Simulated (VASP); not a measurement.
# MgSe (F-43m) in VASP: notebook

One crystal, MgSe, is run at these levels: PBE; tasks: single point.

Program: VASP 6.6.1. These are calculated values, not measurements. Logs are shortened: lines on timing, memory, paths and dates and some standing lists are left out, and cuts for length are marked.

### 1 Starting point

Symmetry: F-43m, No. 216, cubic system. Conventional cell: a = 5.938 Å, b = 5.938 Å, c = 5.938 Å, α = 90.00°, β = 90.00°, γ = 90.00°. Se (site symmetry -43m) is surrounded by 4 Mg at 2.57 Å. Mg (site symmetry -43m) has 4 Se at 2.57 Å as nearest neighbours.

The cell comes from a database or a generator and needn't be the stable form of this composition.

### 2 Single point, PBE

INCAR reads:

```
SYSTEM = MgSe
  PREC = Accurate
  ENCUT = 280
  EDIFF = 1E-6
  ISMEAR = 0
  SIGMA = 0.05
  LREAL = .False.
  LASPH = .True.
  NELM = 100
  ALGO = Normal
  ISIF = 2
  LWAVE = .False.
  LCHARG = .False.
  GGA = PE
  ADDGRID = .False.
```

KPOINTS reads:

```
Automatic mesh
0
Gamma
  7 7 7
  0 0 0
```

POSCAR reads:

```
MgSe
1.0
    0.0000000000      2.9689276942      2.9689276942
    2.9689276942      0.0000000000      2.9689276942
    2.9689276942      2.9689276942      0.0000000000
Se Mg
1 1
Direct
    0.7640400000      0.7256430000      0.7581020000
    0.0099630000     -0.0140250000     -0.0074410000
```

Potentials or basis: VASP PAW PBE potentials, release 64 (Se, Mg).

Launch:

```sh
$ cat potpaw_PBE.64/Se/POTCAR potpaw_PBE.64/Mg/POTCAR > POTCAR
$ mpirun -np 1 vasp_std > vasp.out
```

OUTCAR:

```text
SYSTEM = MgSe
   PREC = Accurate
   ENCUT = 280
   EDIFF = 1E-6
   ISMEAR = 0
   LREAL = .False.
   LASPH = .True.
   NELM = 100
   ISIF = 2
   GGA = PE

 Found    172 irreducible k-points:

 Following reciprocal coordinates:
            Coordinates               Weight
  0.000000  0.000000  0.000000      1.000000
  0.142857  0.000000  0.000000      2.000000
  0.000000  0.142857  0.000000      2.000000
  0.000000  0.000000  0.142857      2.000000
  0.142857  0.142857  0.142857      2.000000
  0.285714  0.000000  0.000000      2.000000
   k-points           NKPTS =    172   k-points in BZ     NKDIM =    172   number of bands    NBANDS=      8
   number of dos      NEDOS =    301   number of ions     NIONS =      2
   total plane-waves  NPLWV =  13824
   dimension x,y,z NGX =    24 NGY =   24 NGZ =   24
   dimension x,y,z NGXF=    48 NGYF=   48 NGZF=   48
   ions per type =               1   1
   NGX,Y,Z   is equivalent  to a cutoff of   9.50,  9.50,  9.50 a.u.
   NGXF,Y,Z  is equivalent  to a cutoff of  19.01, 19.01, 19.01 a.u.
 SYSTEM =  MgSe
   PREC   = accura    normal or accurate (medium, high low for compatibility)
   ISTART =      0    job   : 0-new  1-cont  2-samecut
   ICHARG =      2    charge: 1-file 2-atom 10-const
   ISPIN  =      1    spin polarized calculation?
   LNONCOLLINEAR =      F non collinear calculations
   LSORBIT =      F    spin-orbit coupling
   LASPH  =      T    aspherical Exc in radial PAW
   ENCUT  =  280.0 eV  20.58 Ry    4.54 a.u.   5.73  5.73  5.73*2*pi/ulx,y,z
   NELM   =    100;   NELMIN=  2; NELMDL= -5     # of ELM steps
   EDIFF  = 0.1E-05   stopping-criterion for ELM
   LREAL  =      F    real-space projection
   EDIFFG = 0.1E-04   stopping-criterion for IOM
   NSW    =      0    number of steps for IOM
   IBRION =     -1    ionic relax: 0-MD 1-quasi-New 2-CG
   NFREE  =      0    steps in history (QN), initial steepest desc. (CG)
   ISIF   =      2    stress and relaxation
   ISYM   =      2    0-nonsym 1-usesym 2-fastsym
   POTIM  = 0.5000    time-step for ionic-motion
   TEBEG  =    0.0;   TEEND  =   0.0 temperature during run
   PSTRESS=    0.0 pullay stress
   NELECT =       8.0000    total number of electrons
   NUPDOWN=      -1.0000    fix difference up-down
   EMIN   =  10.00;   EMAX   =-10.00  energy-range for DOS
   EFERMI =   0.00;   METHOD = LEGACY
   ISMEAR =     0;   SIGMA  =   0.05  broadening in eV -4-tet -1-fermi 0-gaus
   EFERMI_NEDOS =   21; number of points for ismear=-14 and -15
   IALGO  =     38    algorithm
   IMIX   =      4    mixing-type and parameters
     AMIX     =   0.40;   BMIX     =  1.00
     AMIX_MAG =   1.60;   BMIX_MAG =  1.00
  volume/ion in A,a.u.               =      26.17       176.60
  Fermi-wavevector in a.u.,A,eV,Ry     =   0.875310  1.654096 10.424342  0.766168
  Thomas-Fermi vector in A             =   1.994963
   LORBIT       =      0    0 simple, 1 ext, 2 COOP (PROOUT), +10 PAW based schemes
   GGA     = PE    functional components
   LHFCALC =     F    Hartree Fock is set to
   AEXX    =    0.0000 exact exchange contribution
   IVDW    =     0    specifies the selected vdW correction
   LEPSILON=     F    determine dielectric tensor
   LRPA    =     F    only Hartree local field effects (RPA)
 non-spin polarized calculation
 Gauss-broadening in eV      SIGMA  =   0.05
  energy-cutoff  :      280.00
  volume of cell :       52.34
 maximum number of plane-waves:       567
   NGX = 11   NGY = 11   NGZ = 11

 number of electron       8.0000000 magnetization

 Free energy of the ion-electron system (eV)
  ---------------------------------------------------
  ext. energy  EPLUGINS =         0.00000000
  ---------------------------------------------------
  free energy    TOTEN  =        -7.50264904 eV

  energy without entropy =       -7.50264904  energy(sigma->0) =       -7.50264904

 E-fermi :   0.9755     XC(G=0):  -8.1996

 val. band max:        0.7795772400   @ k =   0.0000   0.0000   0.0000
 cond. band min:       3.3544848348   @ k =   0.0000   0.0000   0.0000
 fundamental gap:      2.5749075948
 Fermi energy:         0.9754896086

 k-point     1 :       0.0000    0.0000    0.0000
  band No.  band energies     occupation
      1     -10.9201      2.00000
      2       0.6205      2.00000
      3       0.6870      2.00000
      4       0.7796      2.00000
      5       3.3545      0.00000
      6       7.8085      0.00000
      7       7.8244      0.00000
      8       7.8418      0.00000

 k-point     2 :       0.1429    0.0000    0.0000
  band No.  band energies     occupation
      1     -10.8255      2.00000
      2      -0.2360      2.00000
      3       0.5441      2.00000
      4       0.6752      2.00000
      5       4.2461      0.00000
      6       7.6298      0.00000
      7       8.0084      0.00000
      8       8.0689      0.00000

 k-point     3 :       0.0000    0.1429    0.0000
  band No.  band energies     occupation
      1     -10.8246      2.00000
      2      -0.2964      2.00000
      3       0.5917      2.00000
      4       0.6964      2.00000
      5       4.2413      0.00000
      6       7.6420      0.00000
      7       8.0200      0.00000
      8       8.0755      0.00000

 k-point     4 :       0.0000    0.0000    0.1429
  band No.  band energies     occupation
      1     -10.8262      2.00000
      2      -0.1866      2.00000
      3       0.5452      2.00000
      4       0.6180      2.00000
      5       4.2496      0.00000
      6       7.6321      0.00000
      7       8.0055      0.00000
      8       8.0451      0.00000

 k-point     5 :       0.1429    0.1429    0.1429
  band No.  band energies     occupation
      1     -10.8247      2.00000
      2      -0.2922      2.00000
      3       0.5870      2.00000
      4       0.6963      2.00000
      5       4.2416      0.00000
      6       7.6405      0.00000
      7       8.0178      0.00000
      8       8.0769      0.00000

 k-point     6 :       0.2857    0.0000    0.0000
  band No.  band energies     occupation
      1     -10.5959      2.00000
      2      -1.5704      2.00000
      3       0.3868      2.00000
      4       0.5158      2.00000
      5       4.9635      0.00000
      6       7.9323      0.00000
      7       8.0714      0.00000
      8       8.0970      0.00000

 [... further k-points ...]

------------------------ aborting loop because EDIFF is reached ----------------------------------------

  FORCE on cell =-STRESS in cart. coord.  units (eV):
  Direction    XX          YY          ZZ          XY          YZ          ZX
  --------------------------------------------------------------------------------------
  -------------------------------------------------------------------------------------
  Total        0.4621556      0.4340211      0.4613104     -0.0987295      0.0775543      0.3447966
  in kB       14.1471819     13.2859482     14.1213100     -3.0222391      2.3740372     10.5546698
  external PRESSURE =      13.8514800 kB  Pullay stress =       0.0000000 kB

 VOLUME and BASIS-vectors are now :
 -----------------------------------------------------------------------------
  energy-cutoff  :      280.00
  volume of cell :       52.34
      direct lattice vectors                 reciprocal lattice vectors
     0.000000000  2.968927694  2.968927694    -0.168410972  0.168410972  0.168410972
     2.968927694  0.000000000  2.968927694     0.168410972 -0.168410972  0.168410972
     2.968927694  2.968927694  0.000000000     0.168410972  0.168410972 -0.168410972

 POSITION                                       TOTAL-FORCE (eV/Angst)
 -----------------------------------------------------------------------------------
      4.40513      4.51913      4.42276        -0.061665     -0.293316      0.080619
      5.87412      2.97642      2.95687         0.061665      0.293316     -0.080619
 -----------------------------------------------------------------------------------
    total drift:                                0.000007     -0.000018     -0.000175

  FREE ENERGIE OF THE ION-ELECTRON SYSTEM (eV)
  ---------------------------------------------------
  free  energy   TOTEN  =        -7.5026490448 eV

  energy  without entropy=       -7.5026490448  energy(sigma->0) =       -7.50264904
```

Wall time 9.1 s (1 thread of Intel Xeon 6975P-C (Granite Rapids), shared host); peak memory 0.16 GiB.

These settings aren't checked as converged: the numbers below hold their error.

What came out:

| Quantity | Value |
| --- | --- |
| Free energy | -7.5026 eV |
| Pressure | 1.4 GPa |
| Largest force | 0.310 eV/Å |
| Band gap on the k mesh | 2.57 eV, direct |

### 3 Single point, PBE

Edit INCAR of step 2 so:

```diff
@@ -2,3 +2,3 @@
   PREC = Accurate
-  ENCUT = 280
+  ENCUT = 650
   EDIFF = 1E-6
```

KPOINTS reads:

```
Automatic mesh
0
Gamma
  5 5 5
  0 0 0
```

POSCAR reads:

```
MgSe
1.0
    0.0000000000      2.9689276942      2.9689276942
    2.9689276942      0.0000000000      2.9689276942
    2.9689276942      2.9689276942      0.0000000000
Se Mg
1 1
Direct
    0.7500000000      0.7500000000      0.7500000000
    0.0000000000      0.0000000000      0.0000000000
```

Potentials or basis: VASP PAW PBE potentials, release 64 (Se, Mg).

Launch:

```sh
$ cat potpaw_PBE.64/Se/POTCAR potpaw_PBE.64/Mg/POTCAR > POTCAR
$ mpirun -np 1 vasp_std > vasp.out
```

OUTCAR:

```text
SYSTEM = MgSe
   PREC = Accurate
   ENCUT = 650
   EDIFF = 1E-6
   ISMEAR = 0
   LREAL = .False.
   LASPH = .True.
   NELM = 100
   ISIF = 2
   GGA = PE

 Found     10 irreducible k-points:

 Following reciprocal coordinates:
            Coordinates               Weight
  0.000000  0.000000  0.000000      1.000000
  0.200000  0.000000  0.000000      8.000000
  0.400000  0.000000  0.000000      8.000000
  0.200000  0.200000  0.000000      6.000000
  0.400000  0.200000  0.000000     24.000000
 -0.400000  0.200000  0.000000     24.000000
   k-points           NKPTS =     10   k-points in BZ     NKDIM =     10   number of bands    NBANDS=      8
   number of dos      NEDOS =    301   number of ions     NIONS =      2
   total plane-waves  NPLWV =  46656
   dimension x,y,z NGX =    36 NGY =   36 NGZ =   36
   dimension x,y,z NGXF=    72 NGYF=   72 NGZF=   72
   ions per type =               1   1
   NGX,Y,Z   is equivalent  to a cutoff of  14.25, 14.25, 14.25 a.u.
   NGXF,Y,Z  is equivalent  to a cutoff of  28.51, 28.51, 28.51 a.u.
 SYSTEM =  MgSe
   PREC   = accura    normal or accurate (medium, high low for compatibility)
   ISTART =      0    job   : 0-new  1-cont  2-samecut
   ICHARG =      2    charge: 1-file 2-atom 10-const
   ISPIN  =      1    spin polarized calculation?
   LNONCOLLINEAR =      F non collinear calculations
   LSORBIT =      F    spin-orbit coupling
   LASPH  =      T    aspherical Exc in radial PAW
   ENCUT  =  650.0 eV  47.77 Ry    6.91 a.u.   8.73  8.73  8.73*2*pi/ulx,y,z
   NELM   =    100;   NELMIN=  2; NELMDL= -5     # of ELM steps
   EDIFF  = 0.1E-05   stopping-criterion for ELM
   LREAL  =      F    real-space projection
   EDIFFG = 0.1E-04   stopping-criterion for IOM
   NSW    =      0    number of steps for IOM
   IBRION =     -1    ionic relax: 0-MD 1-quasi-New 2-CG
   NFREE  =      0    steps in history (QN), initial steepest desc. (CG)
   ISIF   =      2    stress and relaxation
   ISYM   =      2    0-nonsym 1-usesym 2-fastsym
   POTIM  = 0.5000    time-step for ionic-motion
   TEBEG  =    0.0;   TEEND  =   0.0 temperature during run
   PSTRESS=    0.0 pullay stress
   NELECT =       8.0000    total number of electrons
   NUPDOWN=      -1.0000    fix difference up-down
   EMIN   =  10.00;   EMAX   =-10.00  energy-range for DOS
   EFERMI =   0.00;   METHOD = LEGACY
   ISMEAR =     0;   SIGMA  =   0.05  broadening in eV -4-tet -1-fermi 0-gaus
   EFERMI_NEDOS =   21; number of points for ismear=-14 and -15
   IALGO  =     38    algorithm
   IMIX   =      4    mixing-type and parameters
     AMIX     =   0.40;   BMIX     =  1.00
     AMIX_MAG =   1.60;   BMIX_MAG =  1.00
  volume/ion in A,a.u.               =      26.17       176.60
  Fermi-wavevector in a.u.,A,eV,Ry     =   0.875310  1.654096 10.424342  0.766168
  Thomas-Fermi vector in A             =   1.994963
   LORBIT       =      0    0 simple, 1 ext, 2 COOP (PROOUT), +10 PAW based schemes
   GGA     = PE    functional components
   LHFCALC =     F    Hartree Fock is set to
   AEXX    =    0.0000 exact exchange contribution
   IVDW    =     0    specifies the selected vdW correction
   LEPSILON=     F    determine dielectric tensor
   LRPA    =     F    only Hartree local field effects (RPA)
 non-spin polarized calculation
 Gauss-broadening in eV      SIGMA  =   0.05
  energy-cutoff  :      650.00
  volume of cell :       52.34
 maximum number of plane-waves:      1989
   NGX = 17   NGY = 17   NGZ = 17

 number of electron       8.0000000 magnetization

 Free energy of the ion-electron system (eV)
  ---------------------------------------------------
  ext. energy  EPLUGINS =         0.00000000
  ---------------------------------------------------
  free energy    TOTEN  =        -7.50965729 eV

  energy without entropy =       -7.50965729  energy(sigma->0) =       -7.50965729

 E-fermi :   0.9635     XC(G=0):  -8.1979

 val. band max:        0.6995886686   @ k =   0.0000   0.0000   0.0000
 cond. band min:       3.3579504568   @ k =   0.0000   0.0000   0.0000
 fundamental gap:      2.6583617882
 Fermi energy:         0.9635360826

 k-point     1 :       0.0000    0.0000    0.0000
  band No.  band energies     occupation
      1     -10.9155      2.00000
      2       0.6996      2.00000
      3       0.6996      2.00000
      4       0.6996      2.00000
      5       3.3580      0.00000
      6       7.8227      0.00000
      7       7.8227      0.00000
      8       7.8227      0.00000
[... 45 lines left out ...]
 k-point     6 :      -0.4000    0.2000    0.0000
  band No.  band energies     occupation
      1     -10.2788      2.00000
      2      -2.2110      2.00000
      3      -0.6733      2.00000
      4       0.1467      2.00000
      5       5.8072      0.00000
      6       6.9593      0.00000
      7       8.5369      0.00000
      8       9.1113      0.00000

 [... further k-points ...]

------------------------ aborting loop because EDIFF is reached ----------------------------------------

  FORCE on cell =-STRESS in cart. coord.  units (eV):
  Direction    XX          YY          ZZ          XY          YZ          ZX
  --------------------------------------------------------------------------------------
  -------------------------------------------------------------------------------------
  Total        0.4427739      0.4427739      0.4427739     -0.0000000     -0.0000000     -0.0000000
  in kB       13.5538847     13.5538847     13.5538847     -0.0000000     -0.0000000     -0.0000000
  external PRESSURE =      13.5538847 kB  Pullay stress =       0.0000000 kB

 VOLUME and BASIS-vectors are now :
 -----------------------------------------------------------------------------
  energy-cutoff  :      650.00
  volume of cell :       52.34
      direct lattice vectors                 reciprocal lattice vectors
     0.000000000  2.968927694  2.968927694    -0.168410972  0.168410972  0.168410972
     2.968927694  0.000000000  2.968927694     0.168410972 -0.168410972  0.168410972
     2.968927694  2.968927694  0.000000000     0.168410972  0.168410972 -0.168410972

 POSITION                                       TOTAL-FORCE (eV/Angst)
 -----------------------------------------------------------------------------------
      4.45339      4.45339      4.45339         0.000000     -0.000000     -0.000000
      0.00000      0.00000      0.00000        -0.000000      0.000000      0.000000
 -----------------------------------------------------------------------------------
    total drift:                                0.000000      0.000000      0.000000

  FREE ENERGIE OF THE ION-ELECTRON SYSTEM (eV)
  ---------------------------------------------------
  free  energy   TOTEN  =        -7.5096572860 eV

  energy  without entropy=       -7.5096572860  energy(sigma->0) =       -7.50965729
```

OSZICAR:

```text
N       E                     dE             d eps       ncg     rms          rms(c)
DAV:   1     0.323380162728E+02    0.32338E+02   -0.38107E+03   160   0.954E+02
DAV:   2    -0.587668097643E+01   -0.38215E+02   -0.38214E+02   192   0.103E+02
DAV:   3    -0.785104018246E+01   -0.19744E+01   -0.19744E+01   168   0.345E+01
DAV:   4    -0.786302907527E+01   -0.11989E-01   -0.11989E-01   272   0.322E+00
DAV:   5    -0.786303887190E+01   -0.97966E-05   -0.97966E-05   184   0.707E-02    0.300E+00
DAV:   6    -0.753978761700E+01    0.32325E+00   -0.78196E-01   168   0.401E+00    0.186E+00
DAV:   7    -0.750413743201E+01    0.35650E-01   -0.27455E-01   168   0.256E+00    0.998E-01
DAV:   8    -0.750953262207E+01   -0.53952E-02   -0.12344E-02   176   0.808E-01    0.266E-01
DAV:   9    -0.750946825171E+01    0.64370E-04   -0.21071E-04   240   0.101E-01    0.172E-01
DAV:  10    -0.750966552078E+01   -0.19727E-03   -0.69417E-04   176   0.150E-01    0.455E-02
DAV:  11    -0.750965582183E+01    0.96989E-05   -0.88366E-05   176   0.441E-02    0.266E-02
DAV:  12    -0.750965742368E+01   -0.16018E-05   -0.16390E-05   192   0.216E-02    0.694E-03
DAV:  13    -0.750965728600E+01    0.13768E-06   -0.36143E-07   136   0.388E-03
   1 F= -.75096573E+01 E0= -.75096573E+01  d E =-.534552E-15
```

stdout:

```text
POSCAR found type information on POSCAR SeMg
 POSCAR found :  2 types and       2 ions
 scaLAPACK will be used
 LDA part: xc-table for (Slater+PW92), standard interpolation
 POSCAR, INCAR and KPOINTS ok, starting setup
 FFT: planning ... GRIDC
 FFT: planning ... GRID_SOFT
 FFT: planning ... GRID
 WAVECAR not read
 entering main loop
```

It took 4.5 s on 1 thread of Intel Xeon 6975P-C (Granite Rapids), shared host; peak memory 0.19 GiB.

These settings aren't checked as converged: the numbers below hold their error.

What came out:

- Free energy: -7.5097 eV
- Pressure: 1.4 GPa
- Band gap on the k mesh: 2.66 eV, direct

### 4 Single point, PBE

INCAR is that of step 3.

KPOINTS is that of step 3.

POSCAR reads:

```
MgSe
1.0
    0.0000000000      2.9689276942      2.9689276942
    2.9689276942      0.0000000000      2.9689276942
    2.9689276942      2.9689276942      0.0000000000
Se Mg
1 1
Direct
    0.7640400000      0.7256430000      0.7581020000
    0.0099630000     -0.0140250000     -0.0074410000
```

Launch:

```sh
$ cat potpaw_PBE.64/Se/POTCAR potpaw_PBE.64/Mg/POTCAR > POTCAR
$ mpirun -np 1 vasp_std > vasp.out
```

Wall time 14 s (1 thread of Intel Xeon 6975P-C (Granite Rapids), shared host); peak memory 0.23 GiB.

These settings aren't checked as converged: the numbers below hold their error.

Results:

* Free energy: -7.4998 eV
* Pressure: 1.4 GPa
* Largest force: 0.310 eV/Å
* Band gap on the k mesh: 2.57 eV, direct
